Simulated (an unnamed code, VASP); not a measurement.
## Au: VASP beside the unnamed code

INCAR

```
PREC     = Accurate       # precision mode
ENCUT    = 600            # plane-wave cutoff, eV
EDIFF    = 1E-6           # SCF threshold, eV
ISMEAR   = -1             # smearing method
SIGMA    = 0.05           # smearing width, eV
LREAL    = F              # projectors in reciprocal space
LASPH    = T              # aspherical terms in the spheres
NELM     = 100            # most SCF steps
ALGO     = Normal         # electronic algorithm
ISIF     = 3              # what is computed and relaxed
LWAVE    = F              # write WAVECAR
LCHARG   = F              # write CHGCAR
GGA      = PS             # functional
IVDW     = 12             # dispersion correction
IBRION   = 2              # ionic algorithm
NSW      = 60             # ionic steps
EDIFFG   = -0.01          # ionic threshold
```

File KPOINTS:

```
regular mesh
0
Gamma
  11 11 11
```

File POSCAR:

```
Au
1.0
    0.0000000000      2.0350000000      2.0350000000
    2.0350000000      0.0000000000      2.0350000000
    2.0350000000      2.0350000000      0.0000000000
Au
1
Direct
    0.0000000000      0.0000000000      0.0000000000
```

File input.yaml:

```yaml
crystal:
  lattice:
    - [0.0, 2.035, 2.035]
    - [2.035, 0.0, 2.035]
    - [2.035, 2.035, 0.0]
  atoms:
    - { symbol: Au, position: [0.0, 0.0, 0.0] }
hamiltonian:
  xc: pbesol
  pseudopotentials: { kind: paw }
  dispersion: d3bj
kpoints:
  mp_grid: { grid: [11, 11, 11] }
scf:
  occupations: { method: fermi_dirac, width: 0.05 }
output:
  forces: true
  stress: true
relax:
  f_tol: 0.01
  max_steps: 40
  cell: { stress_tol: 0.05 }
```

Alike in both runs: task relaxation of cell and atoms; functional PBEsol; dispersion D3(BJ); k mesh 11 × 11 × 11; occupations fermi-dirac, width 0.05 eV; no spin polarisation.

```csv
,VASP,unnamed code
version,VASP 6.6.1,unnamed code
potentials or method,"VASP PAW PBE potentials, release 64 (Au)",unnamed-code PAW
plane-wave cutoff (eV),600,420
valence electrons in the cell,11,19
```

|  | VASP | unnamed code | unnamed code less VASP |
| --- | --- | --- | --- |
| relaxed volume (Å³/atom) | 16.44 | 16.45 | +0.011 |
| relaxed cell length with the largest relative difference (Å) | 2.854 | 2.855 | +0.0007 |
| energy change over the relaxation (meV/atom) | -6 | -6 | +0.6 |

The two sets of potentials don't hold the same shells in valence.

Caveats: the PAW data sets were made with another functional, which shifts forces and pressure a little (VASP); pairwise dispersion overbinds metals, which lowers pressure and volume (VASP); the plane-wave basis is chosen anew once the cell has moved, so the energies of steps on either side of that aren't comparable (unnamed code); the PAW data sets come from PBE, with cores solved anew for the run's functional, which leaves a small shift of forces and pressure (unnamed code). The runs have no spin-orbit coupling, so splittings on Au are missing.

Cost of the runs:

- unnamed code: 2.1 s of wall time on 2 threads of an Arm Neoverse V1, started by `dft run input.yaml --threads 2 --pin off --max-ram 5120MiB --backend cpu --events-out ev --progress --plain --runs-dir out`.

Each run was timed once on a shared host, so it is rough. The unnamed code's time covers its whole relaxation, of 5 steps. The unnamed code was a development build. These times show the scale of the cost.
